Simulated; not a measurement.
## ¹⁷O NMR of the central transition in SrYGa3O7

Cell: a Materials Project structure (computed, not necessarily an observed phase), taken as it stands.

Space group Cmm2 (No. 35); a = 11.1752, b = 11.5015, c = 5.2984 Å.

| site | Wyckoff | site symmetry | x | y | z |
| --- | --- | --- | --- | --- | --- |
| Sr | 4e | m.. | 0.5000 | 0.6625 | 0.5085 |
| Y | 4d | .m. | 0.6596 | 0.0000 | 0.4821 |
| Ga5 | 4e | m.. | 0.5000 | 0.8609 | 0.9647 |
| Ga6 | 4d | .m. | 0.8498 | 0.0000 | 0.0326 |
| Ga9 | 4c | ..2 | 0.2500 | 0.2500 | 0.0083 |
| O11 | 2a | mm2 | 0.0000 | 0.0000 | 0.1757 |
| O12 | 2b | mm2 | 0.5000 | 0.0000 | 0.7785 |
| O13 | 4e | m.. | 0.5000 | 0.8764 | 0.3081 |
| O14 | 4d | .m. | 0.8406 | 0.0000 | 0.6919 |
| O17 | 8f | 1 | 0.6269 | 0.7915 | 0.7956 |
| O18 | 8f | 1 | 0.7767 | 0.1216 | 0.2177 |

One atom of each set is listed; the run and its k-mesh use a cell of 24 atoms with edges of 8.02, 8.02, 5.30 Å.

Level of theory: DFT, PBE, plane waves and PAW, scalar-relativistic, 420 eV cutoff, Γ-centred 3×3×5 k-points, Fermi–Dirac smearing 0.02 eV.

¹⁷O has I = 5/2 and Q = -25.58 mb (Pyykkö 2018); at 9.4 T its Larmor frequency is ν₀ = 54.3 MHz. Only the quadrupole interaction is simulated: positions count from each site's isotropic chemical shift, and J coupling is left out, as are shift anisotropy and dipolar coupling, which fast spinning averages.

(1) Give C_Q, η, the quadrupolar product P_Q = |C_Q|(1 + η²/3)^½, the second-order isotropic shift and the breadth of the pattern (fast magic-angle spinning) for each O site.

Answers

(1) 

```csv
site,first shell,C_Q (MHz),η,P_Q (MHz),δ_QIS (ppm),breadth (kHz)
O11,"2 Ga at 1.84 Å, angle 131°; also 2 Sr at 2.57 Å",-3.80,0.61,4.03,-33.0,4.15
O12,"2 Ga at 1.88 Å, 2 Y at 2.38 Å",2.18,0.34,2.22,-10.0,1.25
O13,"1 Ga at 1.83 Å; also 2 Y at 2.46 Å, 1 Sr at 2.68 Å",-4.37,0.12,4.38,-39.0,4.71
O14,"1 Ga at 1.81 Å, 1 Y at 2.31 Å, angle 122°; also 2 Sr at 2.76 Å",-4.23,0.32,4.30,-37.7,4.70
O17,"2 Ga at 1.84–1.86 Å, angle 113°; also 1 Sr at 2.55 Å, 1 Y at 2.94 Å",3.36,0.56,3.53,-25.4,3.20
O18,"2 Ga at 1.87–1.89 Å, 1 Y at 2.37 Å; also 1 Sr at 2.97 Å",3.46,0.64,3.68,-27.7,3.47
```

δ_QIS = −(ν_Q²/30ν₀²)[I(I+1) − 3/4](1 + η²/3) × 10⁶ ppm with ν_Q = 3|C_Q|/[2I(2I−1)]; it falls as 1/B₀² in ppm, and the breadth as 1/B₀ in kHz.

At O11 V_zz runs parallel to the line that joins its two neighbours (within 1°). At O13 V_zz points along its bond to Ga (within 6°). At O14 V_zz points along the shorter of its two bonds, to Ga (within 1°).

Without spin–orbit coupling (the program notes it for Y) the gradients can shift by some per cent, and by up to a factor of two, as the program warns.

The run took 1.8 min of wall time (1.8 min of CPU time) and 0.8 GiB at its peak, on 1 thread of Arm Neoverse V1 (aarch64; 8 cores open to the job, memory cap 2.5 GiB, no GPU), a shared host with a load of 0.4 a core.
